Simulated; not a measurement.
MnS: the effect of functional

Crystal: MnS.

```
Mn S
1.0
     0.00000    2.65558    2.65558
     2.65558    0.00000    2.65558
     2.65558    2.65558    0.00000
Mn S
1 1
Cartesian
  0.0000 0.0000 0.0000
  2.6556 2.6556 2.6556
```

The cell isn't the ideal one: volume scaled by 1.06.

Alike in all runs:

| Item | Value |
| --- | --- |
| Program | unnamed code |
| Task | single point |
| Potentials or basis | all-electron LAPW, scalar-relativistic |
| Basis error allowed | 0.001 eV/atom |
| k mesh | 9 × 9 × 9 |
| Occupations | fermi-dirac, width 0.05 eV |
| Spin | collinear spin, ferromagnetic start |
| Starting moments | [4.0, 0.0] μB |

One run gave: gap on the mesh 0.31 eV; pressure -3.9 GPa; moment 5.00 μB. Which functional did it use?
A. PBEsol
B. LDA
C. r2SCAN

C.

```csv
functional,cutoff,gap on the mesh (eV),pressure (GPa),moment (μB)
LDA,209 eV (chosen from the basis error),none,-13.1,4.72
PBEsol,208 eV (chosen from the basis error),none,-9.5,4.81
r2SCAN,208 eV (chosen from the basis error),0.31,-3.9,5.00
```

Caveats: a cell with one magnetic atom can't hold antiferromagnetic order, which such compounds often take; semilocal functionals often make such compounds metallic where correlation or magnetic order opens a gap, which also shifts bond lengths (some runs); an odd mesh through Γ misses points on the zone boundary, where band edges often lie (some runs).

A gap of «none» marks a metal or a gap under the smearing width.

Wall-clock times with 2 atoms in the input: LDA single point, 7 s; PBEsol single point, 9.5 s; r2SCAN single point, 15 s. They ran on 2 threads of Intel Xeon Platinum 8488C (Sapphire Rapids). Launch command: `dft run input.yaml --threads 2 --pin off --max-ram 6144MiB --backend cpu --events-out ev --progress --plain --runs-dir out`. The times give a sense of scale, and aren't a controlled comparison. The hosts were shared with other jobs. The program was a development build.
